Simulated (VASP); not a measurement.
# Plane-wave cutoff (eV) for one kind of calculation, compounds with C, N, O or F against materials without C, N, O and F

VASP 6.6.1, band structure with RPBE. Wanted: band energies at the path's corners within 0.02 eV; smallest gap over path and mesh within 0.01 eV.

How a row was found: one setting at a time is tightened, the rest of the input stays as it is, and the loosest value from which all tighter runs agree with the tightest within half of the tolerance is taken.

| Material | Band energies at the path's corners: plane-wave cutoff (eV) | Smallest gap over path and mesh: plane-wave cutoff (eV) |
|---|---|---|
| C (Fd-3m) | 460 | 460 |
| SiO₂ (Ima2) | 460 | 460 |
| AgI (F-43m) | 320 | 400 |
| CaO (Fm-3m) | 460 | 460 |
| CsPbBr₃ (Pm-3m) | 240 | 240 |
| AlP (F-43m) | 290 | ≤ 200 |
| CsPbCl₃ (Pm-3m) | 260 | 260 |
| PbTe (Fm-3m) | 240 | 240 |

A ≤ means that even the loosest run tried was enough; a > means that the value before the tightest run was still off, so the need isn't settled.

Compounds with C, N, O or F here need 460 eV, materials without C, N, O and F 240 to 320 eV (band energies at the path's corners); the medians are 460 and 260 eV.

Time and hardware: 8 timed runs behind this (RPBE relaxation; inputs of 2 to 12 atoms) needed 4.4 to 62 min of wall time each (median 23 min), on 1 to 4 MPI ranks of various AMD EPYC and Intel Xeon processors. Launch command of the longest: `mpirun -np 4 vasp_std > vasp.out`. The hosts were shared with other jobs, which can slow a run.
